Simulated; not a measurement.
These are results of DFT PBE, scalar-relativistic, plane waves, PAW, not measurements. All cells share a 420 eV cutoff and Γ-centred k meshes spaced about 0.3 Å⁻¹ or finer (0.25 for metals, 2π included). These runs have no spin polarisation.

These are static total energies at zero pressure.

Two relaxed structures of La₂AlCo₂C:

1.

```xyz
6
Lattice="3.6798 0.0000 0.0000 0.0000 3.6798 0.0000 0.0000 0.0000 8.8484" Properties=species:S:1:pos:R:3 pbc="T T T"
La    1.8399    1.8399    6.7645
La    1.8399    1.8399    2.0839
Al    0.0000    0.0000    0.0000
Co    0.0000    1.8399    4.4242
Co    1.8399    0.0000    4.4242
C     0.0000    0.0000    4.4242
```

2.

```xyz
6
Lattice="3.8399 -4.2074 0.0000 3.8399 4.2074 0.0000 0.0000 0.0000 3.9387" Properties=species:S:1:pos:R:3 pbc="T T T"
La    1.9200    2.1037    0.0000
La    1.9200   -2.1037    0.0000
Al    0.0000    0.0000    1.9693
Co    3.8399    1.7620    1.9693
Co    3.8399   -1.7620    1.9693
C     3.8399    0.0000    1.9693
```

Question: Which form is favoured at zero pressure, and by what margin per atom?

Answer: Cell 1 is lower, by 236 meV/atom. Cell 1 has space group P4/mmm (No. 123), 20.0 Å³/atom and no gap on its mesh; cell 2 has space group Cmmm (No. 65), 21.2 Å³/atom and no gap. Counting Al, Co or La atoms around C (for each partner element, those within 1.25 times its shortest distance or 1.15 times the sum of covalent radii, where it is the nearest in units of that sum or under 1.3; a plus sign parts groups by distance over the sum of covalent radii), cell 1 has C 4+8 and cell 2 has C 2+8. The denser one is the lower, and pressure would at first widen the difference. In cell 1, La is surrounded by 4 Co at 2.98 Å, 4 Al at 3.33 Å, 4 C at 3.50 Å, 4 La at 3.68 Å and 1 La at 4.17 Å; Al has 8 La at 3.33 Å and 4 Al at 3.68 Å; around Co lie 2 C at 1.84 Å, 4 Co at 2.60 Å and 4 La at 2.98 Å; C is surrounded by 4 Co at 1.84 Å and 8 La at 3.50 Å. In cell 2, La has 4 Co at 2.77 Å, 4 Al at 3.46 Å, 4 C at 3.46 Å, 4 La at 3.84–3.94 Å and 2 La at 4.21 Å; Al has 2 Co at 2.45 Å and 8 La at 3.46 Å; Co is surrounded by 1 C at 1.76 Å, 1 Al at 2.45 Å and 4 La at 2.77 Å; C is surrounded by 2 Co at 1.76 Å and 8 La at 3.46 Å. Both come from trial cells of a structure search. A cell as deposited in COD, relaxed alike to Immm, lies 206 meV/atom below the lower of the two.

Trial moments fell under 0.15 μB along the way in P4/mmm and Cmmm; another start might hold them. Cells relaxed within their symmetry can be saddle points.

Time and hardware: 5 of the runs behind this (PBE cell relaxation; inputs of 6 atoms) took 1.8 to 3.5 min of wall time each (median 2.1 min), on one thread of Arm Neoverse V1. Launch command: `dft run input.yaml --threads 1 --pin off --max-ram 2560MiB --backend cpu --events-out ev --progress --plain --runs-dir out`. The hosts were shared with other jobs. The program was a development build.
